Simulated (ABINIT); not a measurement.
# Sn2Pt (Fm-3m) in ABINIT: reference runs

Aim: a first look at Sn2Pt with PBE, on the cell as given and on a disturbed one.

Program: ABINIT 10.8.3 (patched build). These are calculated values, not measurements. Logs are shortened: lines on timing, memory, paths and dates and some standing lists are left out, and cuts for length are marked. The log counts tension as positive stress, the text compression.

## (1) The structure

It takes space group Fm-3m (No. 225, cubic). The conventional cell has a = 6.425 Å, b = 6.425 Å, c = 6.425 Å, α = 90.00°, β = 90.00°, γ = 90.00°. Pt (site symmetry m-3m) has 8 Sn at 2.78 Å as nearest neighbours. Around Sn (site symmetry -43m) lie 4 Pt at 2.78 Å.

## (2) Single point, PBE

Input file run.abi:

```
pp_dirpath "./"
pseudos "Pt.GGA_PBE-JTH.xml, Sn.GGA_PBE-JTH.xml"

structure "poscar:POSCAR"
natom 3

ecut 598.650497 eV
pawecutdg 44.0

kptopt 1
ngkpt 7 7 7
nshiftk 1
shiftk 0.0 0.0 0.0

ixc 11

nband 23
occopt 3
tsmear 0.05 eV

nstep 100
tolvrs 1.0e-9

iomode 3
prtwf 0
prtden 0
prteig 0
prtebands 0
```

Input file POSCAR:

```
Sn2Pt
1.0
    0.0000000000      3.2125000000      3.2125000000
    3.2125000000      0.0000000000      3.2125000000
    3.2125000000      3.2125000000      0.0000000000
Pt Sn
1 2
Direct
    0.0000000000      0.0000000000      0.0000000000  Pt
    0.7500000000      0.7500000000      0.7500000000  Sn
    0.2500000000      0.2500000000      0.2500000000  Sn
```

Potentials or basis: JTH PAW PBE v2.0.

Run with:

```console
abinit run.abi > log 2>&1
```

run.abo:

```text
.Version 10.8.3 of ABINIT
 Symmetries : space group Fm -3 m (#225); Bravais cF (face-center cubic)
================================================================================
 Values of the parameters that define the memory need of the present run
     intxc =       0    ionmov =       0      iscf =      17    lmnmax =      18
     lnmax =       6     mgfft =      40  mpssoang =       3    mqgrid =    3001
     natom =       3  nloc_mem =       2    nspden =       1   nspinor =       1
    nsppol =       1      nsym =      48    n1xccc =       1    ntypat =       2
    occopt =       3   xclevel =       2
       mpw =        2218          nfft =       64000          nkpt =          20
 PAW method is used; the additional fine FFT grid is defined by:
   mgfftf=        54    nfftf =    157464
================================================================================
================================================================================

--------------------------------------------------------------------------------
------------- Echo of variables that govern the present computation ------------
--------------------------------------------------------------------------------
 -outvars: echo values of preprocessed input variables --------
            acell      1.0000000000E+00  1.0000000000E+00  1.0000000000E+00 Bohr
              amu      1.95080000E+02  1.18710000E+02
             ecut      2.20000000E+01 Hartree
              ixc          11
         kptrlatt        7    0    0      0    7    0      0    0    7
          kptrlen      6.00973112E+01
            natom           3
            nband          23
            ngfft          40      40      40
          ngfftdg          54      54      54
             nkpt          20
            nstep         100
             nsym          48
           ntypat           2
           occopt           3
        pawecutdg      4.40000000E+01 Hartree
         pawxcdev           0
           prtden           0
        prtebands           0
           prteig           0
            prtwf           0
            rprim      0.0000000000E+00  6.0707451795E+00  6.0707451795E+00
                       6.0707451795E+00  0.0000000000E+00  6.0707451795E+00
                       6.0707451795E+00  6.0707451795E+00  0.0000000000E+00
          spgroup         225
           tolvrs      1.00000000E-09
           tsmear      1.83746611E-03 Hartree
            typat      1  2  2
           useylm           1
           xangst      0.0000000000E+00  0.0000000000E+00  0.0000000000E+00
                       4.8187500000E+00  4.8187500000E+00  4.8187500000E+00
                       1.6062500000E+00  1.6062500000E+00  1.6062500000E+00
            xcart      0.0000000000E+00  0.0000000000E+00  0.0000000000E+00
                       9.1061177692E+00  9.1061177692E+00  9.1061177692E+00
                       3.0353725897E+00  3.0353725897E+00  3.0353725897E+00
             xred      0.0000000000E+00  0.0000000000E+00  0.0000000000E+00
                       7.5000000000E-01  7.5000000000E-01  7.5000000000E-01
                       2.5000000000E-01  2.5000000000E-01  2.5000000000E-01
            znucl       78.00000   50.00000

================================================================================

 chkinp: Checking input parameters for consistency.

================================================================================
== DATASET  1 ==================================================================

--- !DatasetInfo
iteration_state: {dtset: 1, }
dimensions: {natom: 3, nkpt: 20, mband: 23, nsppol: 1, nspinor: 1, nspden: 1, mpw: 2218, }
cutoff_energies: {ecut:  22.0, pawecutdg:  44.0, }
electrons: {nelect:   3.80000000E+01, charge:   0.00000000E+00, occopt:   3.00000000E+00, tsmear:   1.83746611E-03, }
meta: {optdriver: 0, ionmov: 0, optcell: 0, iscf: 17, paral_kgb: 0, }
...

 Exchange-correlation functional for the present dataset will be:
  GGA: Perdew-Burke-Ernzerhof functional - ixc=11
  J.P.Perdew, K.Burke, M.Ernzerhof, PRL 77, 3865 (1996)

 Real(R)+Recip(G) space primitive vectors, cartesian coordinates (Bohr,Bohr^-1):
 R(1)=  0.0000000  6.0707452  6.0707452  G(1)= -0.0823622  0.0823622  0.0823622
 R(2)=  6.0707452  0.0000000  6.0707452  G(2)=  0.0823622 -0.0823622  0.0823622
 R(3)=  6.0707452  6.0707452  0.0000000  G(3)=  0.0823622  0.0823622 -0.0823622
 Unit cell volume ucvol=  4.4746184E+02 bohr^3
 Angles (23,13,12)=  6.00000000E+01  6.00000000E+01  6.00000000E+01 degrees

 Coarse grid specifications (used for wave-functions):

 getcut: wavevector=  0.0000  0.0000  0.0000  ngfft=  40  40  40
         ecut(hartree)=     22.000   => boxcut(ratio)=   2.20661

 getcut : COMMENT -
  Note that boxcut > 2.2 ; recall that boxcut=Gcut(box)/Gcut(sphere) = 2
  is sufficient for exact treatment of convolution.
  Such a large boxcut is a waste : you could raise ecut
[... 76 lines left out ...]
fermie    :   2.93176822E-01
cartesian_stress_tensor: # hartree/bohr^3
- [ -2.18370640E-04,   0.00000000E+00,   0.00000000E+00, ]
- [  0.00000000E+00,  -2.18370640E-04,   0.00000000E+00, ]
- [  0.00000000E+00,   0.00000000E+00,  -2.18370640E-04, ]
pressure_GPa:   6.4247E+00
xred      :
- [  0.0000E+00,   0.0000E+00,   0.0000E+00, Pt]
- [  7.5000E-01,   7.5000E-01,   7.5000E-01, Sn]
- [  2.5000E-01,   2.5000E-01,   2.5000E-01, Sn]
cartesian_forces: # hartree/bohr
- [ -4.90902041E-31,   4.72854172E-31,  -4.62025450E-31, ]
- [  5.05340336E-31,  -9.56537065E-31,   1.40051465E-30, ]
- [ -1.44382953E-32,   4.83682893E-31,  -9.38489196E-31, ]
force_length_stats: {min:   8.23433906E-31, max:   1.76968169E-30, mean:   1.21633771E-30, }
...

 Integrated electronic density in atomic spheres:
 ------------------------------------------------
 Atom  Sphere_radius  Integrated_density
    1        2.51622          8.70441820
    2        2.51086         11.97608880
    3        2.51086         11.97608880

================================================================================

 ----iterations are completed or convergence reached----

 Mean square residual over all n,k,spin=   32.304E-08; max=  12.448E-05
 reduced coordinates (array xred) for    3 atoms
       0.000000000000      0.000000000000      0.000000000000
       0.750000000000      0.750000000000      0.750000000000
       0.250000000000      0.250000000000      0.250000000000
 rms dE/dt=  6.0715E-30; max dE/dt=  2.8268E-30; dE/dt below (all hartree)
    1       0.000000000000      0.000000000000      0.000000000000
    2      -0.000000000000     -0.000000000000      0.000000000000
    3       0.000000000000      0.000000000000     -0.000000000000

 cartesian coordinates (angstrom) at end:
    1      0.00000000000000     0.00000000000000     0.00000000000000
    2      4.81875000000000     4.81875000000000     4.81875000000000
    3      1.60625000000000     1.60625000000000     1.60625000000000

 cartesian forces (hartree/bohr) at end:
    1     -0.00000000000000     0.00000000000000    -0.00000000000000
    2      0.00000000000000    -0.00000000000000     0.00000000000000
    3     -0.00000000000000     0.00000000000000    -0.00000000000000
 frms,max,avg= 7.3972489E-31 1.4005146E-30   0.000E+00  0.000E+00  0.000E+00 h/b

 cartesian forces (eV/Angstrom) at end:
    1     -0.00000000000000     0.00000000000000    -0.00000000000000
    2      0.00000000000000    -0.00000000000000     0.00000000000000
    3     -0.00000000000000     0.00000000000000    -0.00000000000000
 frms,max,avg= 3.8038183E-29 7.2017359E-29   0.000E+00  0.000E+00  0.000E+00 e/A
 length scales=  1.000000000000  1.000000000000  1.000000000000 bohr
              =  0.529177210544  0.529177210544  0.529177210544 angstroms
 Fermi (or HOMO) energy (hartree) =   0.29318   Average Vxc (hartree)=  -0.39609
 Eigenvalues (hartree) for nkpt=  20  k points:
 kpt#   1, nband= 23, wtk=  0.00292, kpt=  0.0000  0.0000  0.0000 (reduced coord)
  -0.51678   -0.51678   -0.51306   -0.51306   -0.51306   -0.50775   -0.50775   -0.50775
  -0.50346   -0.50346   -0.14463    0.09446    0.09446    0.09446    0.15596    0.15596
   0.18493    0.37865    0.37865    0.37865    0.39123    0.39123    0.39123
      occupation numbers for kpt#   1
   2.00000    2.00000    2.00000    2.00000    2.00000    2.00000    2.00000    2.00000
   2.00000    2.00000    2.00000    2.00000    2.00000    2.00000    2.00000    2.00000
   2.00000    0.00000    0.00000    0.00000    0.00000    0.00000    0.00000
 prteigrs : prtvol=0 or 1, do not print more k-points.

--- !EnergyTerms
iteration_state     : {dtset: 1, }
comment             : Components of total free energy in Hartree
kinetic             :  3.12272659032869E+01
hartree             :  5.18658919810873E+01
xc                  : -1.66253269282483E+01
Ewald energy        : -1.28979700265100E+02
psp_core            :  7.07712174624810E+00
local_psp           : -1.45296950091301E+02
PAW spherical_terms :  3.42353946401479E+01
internal            : -1.66496303013879E+02
'-kT*entropy'       : -3.24054064280800E-04
total_energy        : -1.66496627067944E+02
total_energy_eV     : -4.53060402779887E+03
...

--- !EnergyTermsDC
iteration_state     : {dtset: 1, }
comment             : '"Double-counting" decomposition of free energy'
band_energy         : -8.09620985925793E+00
Ewald energy        : -1.28979700265100E+02
psp_core            :  7.07712174624810E+00
xc_dc               : -5.60127846985221E+01
PAW spherical_terms :  1.95152585509218E+01
internal            : -1.66496314525710E+02
'-kT*entropy'       : -3.24054064280800E-04
total_energy_dc     : -1.66496638579774E+02
total_energy_dc_eV  : -4.53060434105174E+03
...

--- !EnergyTermsWithPAWCore
iteration_state     : {dtset: 1, }
comment             : 'Components of total free energy, including PAW core contributions'
Total energy        : -3.07684639013764E+04
Total energy DC     : -3.07684639128883E+04
Total energy (eV)   : -8.37252555415877E+05
Total energy DC (eV): -8.37252555729130E+05
...

 Cartesian components of stress tensor (hartree/bohr^3)
  sigma(1 1)= -2.18370640E-04  sigma(3 2)=  0.00000000E+00
  sigma(2 2)= -2.18370640E-04  sigma(3 1)=  0.00000000E+00
  sigma(3 3)= -2.18370640E-04  sigma(2 1)=  0.00000000E+00

-Cartesian components of stress tensor (GPa)         [Pressure=  6.4247E+00 GPa]
- sigma(1 1)= -6.42468604E+00  sigma(3 2)=  0.00000000E+00
- sigma(2 2)= -6.42468604E+00  sigma(3 1)=  0.00000000E+00
- sigma(3 3)= -6.42468604E+00  sigma(2 1)=  0.00000000E+00

== END DATASET(S) ==============================================================
================================================================================

 -outvars: echo values of variables after computation  --------
            acell      1.0000000000E+00  1.0000000000E+00  1.0000000000E+00 Bohr
           etotal     -1.6649663858E+02
            fcart     -4.9090204075E-31  4.7285417161E-31 -4.6202545012E-31
                       5.0534033607E-31 -9.5653706470E-31  1.4005146457E-30
                      -1.4438295316E-32  4.8368289310E-31 -9.3848919556E-31
            rprim      0.0000000000E+00  6.0707451795E+00  6.0707451795E+00
                       6.0707451795E+00  0.0000000000E+00  6.0707451795E+00
                       6.0707451795E+00  6.0707451795E+00  0.0000000000E+00
           strten     -2.1837063988E-04 -2.1837063988E-04 -2.1837063988E-04
                       0.0000000000E+00  0.0000000000E+00  0.0000000000E+00
           xangst      0.0000000000E+00  0.0000000000E+00  0.0000000000E+00
                       4.8187500000E+00  4.8187500000E+00  4.8187500000E+00
                       1.6062500000E+00  1.6062500000E+00  1.6062500000E+00
             xred      0.0000000000E+00  0.0000000000E+00  0.0000000000E+00
                       7.5000000000E-01  7.5000000000E-01  7.5000000000E-01
                       2.5000000000E-01  2.5000000000E-01  2.5000000000E-01
 Calculation completed.
```

Wall time 78 s (1 thread of Arm Neoverse V1, shared host); peak memory 0.16 GiB.

What came out:

* Free energy: -4530.6043 eV
* Pressure: 6.4 GPa
* Band gap on the k mesh: none (metal or under the smearing width)
* Valence electrons inside the program's atomic spheres: Pt 8.70; Sn 11.98

(Continued in part 2 of 2.)
